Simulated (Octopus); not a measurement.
# SiRu (Pm-3m) in Octopus: equation of state

Aim: energy against volume of SiRu in PBEsol, for its equilibrium volume and stiffness.

Program: Octopus 16.4. These are calculated values, not measurements. Logs are shortened: lines on timing, memory, paths and dates and some standing lists are left out, and cuts for length are marked.

**1. Starting point**

The structure is cubic, space group Pm-3m (No. 221). The conventional cell has a = 2.916 Å, b = 2.916 Å, c = 2.916 Å, α = 90.00°, β = 90.00°, γ = 90.00°. Ru (site symmetry m-3m) is surrounded by 8 Si at 2.53 Å. Si (site symmetry m-3m) is surrounded by 8 Ru at 2.53 Å.

The cell comes from a database or a generator and needn't be the stable form of this composition.

**2. Equation of state, PBEsol, 12.40 Å³/atom**

inp reads:

```
CalculationMode = gs
UnitsOutput = eV_Angstrom
PeriodicDimensions = 3
ExperimentalFeatures = yes
PseudopotentialSet = pseudodojo_pbesol
%LatticeParameters
 1*angstrom | 1*angstrom | 1*angstrom
%
%LatticeVectors
 2.91612407 | 0 | 0
 0 | 2.91612407 | 0
 0 | 0 | 2.91612407
%
%ReducedCoordinates
 "Ru" | 0 | 0 | 0
 "Si" | 0.5 | 0.5 | 0.5
%
%Spacing
 0.11664496*angstrom | 0.11664496*angstrom | 0.11664496*angstrom
%
DerivativesOrder = 8
%KPointsGrid
 9 | 9 | 9
%
KPointsUseSymmetries = yes
XCFunctional = gga_x_pbe_sol + gga_c_pbe_sol
SmearingFunction = fermi_dirac
Smearing = 0.05*eV
ExtraStates = 8
Eigensolver = chebyshev_filter
ConvRelDens = 3e-7
MaximumIter = 120
%Output
 density | cube
 elf | cube
 potential | cube
%
```

Potentials or basis: pseudodojo_pbesol (PseudoDojo 0.4, PBEsol).

Command:

```bash
> OMP_NUM_THREADS=1 octopus > out.log
```

out.log:

```text
Running octopus

[... 13 lines left out ...]

Input: [AllElectronType = no]
Input: [PseudopotentialSet = pseudodojo_pbesol]
Reading Coordinates from ReducedCoordinates block

****************************** Species *******************************
  Species 'Ru'
    type             : pseudopotential
    file             : 'Ru.upf'
    file format      : UPF2
    valence charge   : 16.0
    atomic number    :  44
    form on file     : kleinman-bylander
    lmax             : 2
    llocal           : -1
    projectors per l : 2
    total projectors : 6
    application form : kleinman-bylander
    orbitals         : 10
    bound orbitals   : 10

  Species 'Si'
    type             : pseudopotential
    file             : 'Si.upf'
    file format      : UPF2
    valence charge   : 4.0
    atomic number    :  14
    form on file     : kleinman-bylander
    lmax             : 2
    llocal           : -1
    projectors per l : 2
    total projectors : 6
    application form : kleinman-bylander
    orbitals         :  4
    bound orbitals   :  4

**********************************************************************

***************************** Symmetries *****************************
Space group No.  221
International: Pm-3m
Schoenflies: Oh^1
Info: The system has    48 symmorphic symmetries that can be used.
  Index                Rotation matrix                      Fractional translations
    1 :     1   0   0     0   1   0     0   0   1      0.000000    0.000000    0.000000
    2 :    -1   0   0     0  -1   0     0   0  -1      0.000000    0.000000    0.000000
    3 :     0   1   0    -1   0   0     0   0   1      0.000000    0.000000    0.000000
    4 :     0  -1   0     1   0   0     0   0  -1      0.000000    0.000000    0.000000
    5 :    -1   0   0     0  -1   0     0   0   1      0.000000    0.000000    0.000000
    6 :     1   0   0     0   1   0     0   0  -1      0.000000    0.000000    0.000000
[... 40 lines left out ...]
   47 :     1   0   0     0   0   1     0  -1   0      0.000000    0.000000    0.000000
   48 :    -1   0   0     0   0  -1     0   1   0      0.000000    0.000000    0.000000
Info: The system also has     0 nonsymmorphic symmetries (not used for electrons).
**********************************************************************

Input: [CurvMethod = curv_affine]
Input: [DerivativesStencil = stencil_star]

****************************** Lattice *******************************
  Lattice Vectors [A]
    2.916124    0.000000    0.000000
    0.000000    2.916124    0.000000
    0.000000    0.000000    2.916124
  Cell volume =            24.7981 [A^3]
  Reciprocal-Lattice Vectors [A^-1]
    2.154636    0.000000    0.000000
    0.000000    2.154636    0.000000
    0.000000    0.000000    2.154636
  Cell angles [degree]
    alpha =   90.000
    beta  =   90.000
    gamma =   90.000
**********************************************************************

Checking if the generated full k-point grid is symmetric

    35 k-points generated from parameters :
 ---------------------------------------------------
    n =    9    9    9

    s1  =  0.50  0.50  0.50

   index |      weight  |             coordinates              |
       1 |     0.001372 |    0.000000    0.000000    0.000000  |
       2 |     0.008230 |    0.111111    0.000000    0.000000  |
       3 |     0.016461 |    0.111111    0.111111    0.000000  |
       4 |     0.010974 |    0.111111    0.111111    0.111111  |
       5 |     0.008230 |    0.222222    0.000000    0.000000  |
       6 |     0.032922 |    0.222222    0.111111    0.000000  |
[... 27 lines left out ...]
      34 |     0.032922 |    0.444444    0.444444    0.333333  |
      35 |     0.010974 |    0.444444    0.444444    0.444444  |

Input: [SmearingFunction = fermi_dirac]
Input: [SymmetrizeDensity = yes]

******************************* States *******************************
Total electronic charge  =       20.000
Number of states         =       18
States block-size        =        4
**********************************************************************
[... 95 lines left out ...]

** Warning:
**   Symmetrization discrepancy ratio (scalar) =  2.31272E-04

Info: Setting up Hamiltonian.
Info: Performing initial LCAO calculation with     14 orbitals.
Info: Getting Hamiltonian matrix elements.

Eigenvalues [eV]
 #st  Spin   Eigenvalue      Occupation
#k =       1, k = (  0.000000,  0.000000,  0.000000)
   1   --   -59.286269       2.000000
   2   --   -29.414038       2.000000
   3   --   -29.414038       2.000000
   4   --   -29.414038       2.000000
   5   --    -1.342279       2.000000
   6   --     7.829326       2.000000
   7   --     7.829326       2.000000
   8   --    12.132958       2.000000
   9   --    12.132958       2.000000
  10   --    12.132958       2.000000
  11   --    14.922938       2.000000
  12   --    14.922938       2.000000
  13   --    14.922938       2.000000
  14   --    28.633898       0.000000
#k =       2, k = (  0.111111,  0.000000,  0.000000)
   1   --   -59.238878       2.000000
   2   --   -29.400763       2.000000
   3   --   -29.400763       2.000000
   4   --   -29.363033       2.000000
   5   --    -1.094425       2.000000
   6   --     8.044897       2.000000
   7   --     8.199676       2.000000
   8   --    12.094860       2.000000
   9   --    12.094860       2.000000
  10   --    12.347423       2.000000
  11   --    14.941791       2.000000
  12   --    15.564025       2.000000
  13   --    15.564025       2.000000
  14   --    29.176613       0.000000
[... 33 further k-points ...]
Fermi energy =    18.546832 eV
Generating random wavefunctions for states       15 and above
Orthogonalizing wavefunctions.
Info: Ground-state restart information will be written to 'restart/gs'.
Info: SCF using complex wavefunctions.
Info: Starting SCF iteration.

** Warning:
**   Symmetrization discrepancy ratio (scalar) =  6.62158E-02

*********************** SCF CYCLE ITER #    1 ************************
 etot  = -2.80503471E+03 abs_ev   =  6.13E+01 rel_ev   =  3.00E-01
 ediff =        1.03E+02 abs_dens =  1.39E+00 rel_dens =  6.94E-02
Matrix vector products: 875
Converged eigenvectors: 0

#  State  KPoint  Eigenvalue [eV]  Occupation    Error
      1       1      -59.288847    2.000000   ( 1.3E-06)
      1       2      -59.285909    2.000000   ( 5.7E-05)
      1       3      -59.282981    2.000000   ( 7.9E-05)
      1       4      -59.280064    2.000000   ( 9.4E-05)
      1       5      -59.278461    2.000000   ( 1.0E-04)
      1       6      -59.275561    2.000000   ( 7.1E-05)
      1       7      -59.272669    2.000000   ( 1.5E-04)
      1       9      -59.269977    2.000000   ( 1.8E-04)
[... 23 lines left out ...]
     18      25       34.687630    0.000000   ( 1.5E-01)
     18      21       35.047408    0.000000   ( 2.3E-01)
     18      12       35.250506    0.000000   ( 3.6E-01)
     18      34       36.608166    0.000000   ( 2.9E-01)
     18      28       37.029779    0.000000   ( 3.4E-01)
     18      33       37.138455    0.000000   ( 3.5E-01)
     18      18       37.279616    0.000000   ( 3.3E-01)
     18      35       38.349765    0.000000   ( 2.3E-01)

Density of states:

---------------------%------------------------------------------------
---------------------%------------------------------------------------
---------------------%------------------------------------------------
---------------------%------------------------------------------------
---------------------%------------------------------------------------
---------------------%---------------------------%--------------------
---------------------%---------------------------%--------------------
%--------------------%------------------------%%-%%-%-----------------
%--------------------%------------------------%%%%%-%%%%%--%%%%-------
%--------------------%--------------------%%%%%%%%%%%%%%%%%%%%%%%%%---
                                                   ^

Fermi energy =    12.661420 eV

**********************************************************************

*********************** SCF CYCLE ITER #    2 ************************
 etot  = -2.86302455E+03 abs_ev   =  1.85E+01 rel_ev   =  8.30E-02
 ediff =        2.13E+00 abs_dens =  6.72E-01 rel_dens =  3.36E-02
Matrix vector products: 875
Converged eigenvectors: 0
[... 211 lines left out ...]
*********************** SCF CYCLE ITER #   20 ************************
 etot  = -2.86557743E+03 abs_ev   =  5.68E-05 rel_ev   =  2.51E-07
 ediff =        7.58E-06 abs_dens =  2.47E-06 rel_dens =  1.24E-07
Matrix vector products: 875
Converged eigenvectors: 14

#  State  KPoint  Eigenvalue [eV]  Occupation    Error
      1       1      -61.218653    2.000000   ( 2.9E-08)
      1       2      -61.215999    2.000000   ( 3.0E-08)
      1       3      -61.213354    2.000000   ( 3.0E-08)
      1       4      -61.210718    2.000000   ( 2.4E-08)
      1       5      -61.209272    2.000000   ( 2.5E-08)
      1       6      -61.206650    2.000000   ( 2.5E-08)
      1       7      -61.204035    2.000000   ( 2.6E-08)
      1       9      -61.201611    2.000000   ( 3.4E-08)
[... 23 lines left out ...]
     18      31       29.344865    0.000000   ( 1.8E-02)
     18      27       29.364055    0.000000   ( 1.5E-02)
     18      32       29.671024    0.000000   ( 2.5E-02)
     18      29       29.972599    0.000000   ( 2.2E-02)
     17       1       30.666937    0.000000   ( 6.0E-03)
     18       1       30.823541    0.000000   ( 1.4E-02)
     18      34       30.892219    0.000000   ( 2.2E-02)
     18      35       33.553644    0.000000   ( 9.8E-03)

Density of states:

----------------------%-----------------------------------------------
----------------------%-----------------------------------------------
----------------------%-----------------------------------------------
----------------------%-----------------------------------------------
----------------------%-----------------------------------------------
----------------------%----------------------------%------------------
----------------------%----------------------------%%-----------------
%---------------------%--------------------------%%%%-%---%-----------
%---------------------%-----------------------%--%%%%-%%%%%%%%%%%%----
%---------------------%----------------------%%%%%%%%%%%%%%%%%%%%%%---
                                                     ^

Fermi energy =    11.691078 eV

**********************************************************************

Info: SCF converged in   20 iterations

** Warning:
**   Some of the states are not fully converged!

Info: Number of matrix-vector products:      17500
Info: Writing output to static/

Info: Finished writing information to 'restart/gs'.

Octopus emitted 25 warnings.
```

Wall time 3.6 min (1 thread of Arm Neoverse V2, shared host); peak memory 0.58 GiB.

What came out:

```
Free energy            : -2865.5804 eV
Band gap on the k mesh : none (metal or under the smearing width)
```

[end of part 1 of 2]
